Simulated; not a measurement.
CdI2 (R-3m) from a database of computed structures, relaxed with r2SCAN+rVV10 in a PAW code. The symmetry is R-3m (No. 166, trigonal); a = 4.249 Å, c = 41.298 Å in the conventional setting, 35.87 Å³ an atom. Cd has 6 I at 2.99 Å; I has 3 Cd at 2.99 Å.

The axes x, y and z are those of this cell:
```xyz
6
Lattice="2.1245 1.2266 13.7662 -2.1245 1.2266 13.7662 0.0000 -2.4532 13.7662" Properties=species:S:1:pos:R:3 pbc="T T T"
Cd    0.0000    0.0000    0.0000
Cd    0.0000    0.0000   20.6492
I     0.0000    0.0000   32.6976
I     0.0000    0.0000   15.4841
I     0.0000    0.0000    8.6008
I     0.0000    0.0000   25.8143
```

Unstrained: The PBE gap is indirect, 2.296 eV (k = (0.109, 0.234, 0.234) to F), below the direct gap of 2.437 eV at F. r2SCAN gives an indirect gap of 2.724 eV, from k = (0.109, 0.234, 0.234) to F; the least direct gap is 2.869 eV at F. HSE06 gives an indirect gap of 3.235 eV, from k = (0.109, 0.234, 0.234) to F; the least direct gap is 3.393 eV at F. Meshes: PBE 8×8×8, r2SCAN 8×8×8, HSE06 4×4×4. Strains are changes of length per length. After each strain the atoms were relaxed again with r2SCAN+rVV10 in this cell and within any symmetry left, so distortions that break it or need a larger cell weren't tested; points keep the names that they have in the unstrained zone. Calculated for a static, non-magnetic cell.

Problem. For epitaxial -4.99 % in the xy plane, how far does the free direction move, and what happens to the gap?

Solution. The normal strain at zero normal stress is +3.71 %, 0.74 of the in-plane strain with the sign turned. PBE: the gap goes from 2.296 to 1.959 eV (-0.336 eV); the edges go from (0.109, 0.234, 0.234) → F to Γ → F. r2SCAN: the gap goes from 2.724 to 2.383 eV (-0.341 eV); the edges go from (0.109, 0.234, 0.234) → F to Γ → F. HSE06: the gap goes from 3.235 to 2.887 eV (-0.348 eV); the edges go from (0.109, 0.234, 0.234) → F to Γ → F.

Problem. Apply isotropic +0.35 % on every length. How far does the gap move, against the unstrained cell?

Solution. PBE: the gap goes from 2.296 to 2.311 eV (+0.015 eV). r2SCAN: the gap goes from 2.724 to 2.739 eV (+0.015 eV). HSE06: the gap goes from 3.235 to 3.251 eV (+0.016 eV).

Problem. Apply biaxial -5.36 % in x and y, z held. How far does the gap move, against the unstrained cell?

Solution. PBE: the gap goes from 2.296 to 1.936 eV (-0.360 eV); the edges go from (0.109, 0.234, 0.234) → F to Γ → (0.234, -0.284, -0.284). r2SCAN: the gap goes from 2.724 to 2.366 eV (-0.358 eV); the edges go from (0.109, 0.234, 0.234) → F to Γ → (0.234, -0.284, -0.284). HSE06: the gap goes from 3.235 to 2.861 eV (-0.374 eV); the edges go from (0.109, 0.234, 0.234) → F to Γ → (0.234, -0.284, -0.284).

Spin-orbit coupling is left out, which matters wherever the heavy atoms make up the band edges.

Where an edge lies off the special points, it is a point of the mesh or the k point where a search put PBE's edge or least direct gap, reused for the other functionals, whose own edges may lie a little apart.

Coordinates of k points refer to the reciprocal vectors of the primitive cell of the runs.

Wall times with 6 atoms in the input: PBE single point (4 runs), 12 to 18 s each; r2SCAN single point (4 runs), 28 to 40 s each; HSE06 single point (4 runs), 4.4 to 6 min each. They ran on 4 threads of Arm Neoverse V1. Launch command: `dft run input.yaml --threads 4 --pin off --max-ram 4608MiB --backend cpu --events-out ev --progress --plain --runs-dir out`. The times give a sense of scale, and aren't a controlled comparison. The hosts were shared, and the program was a development build.
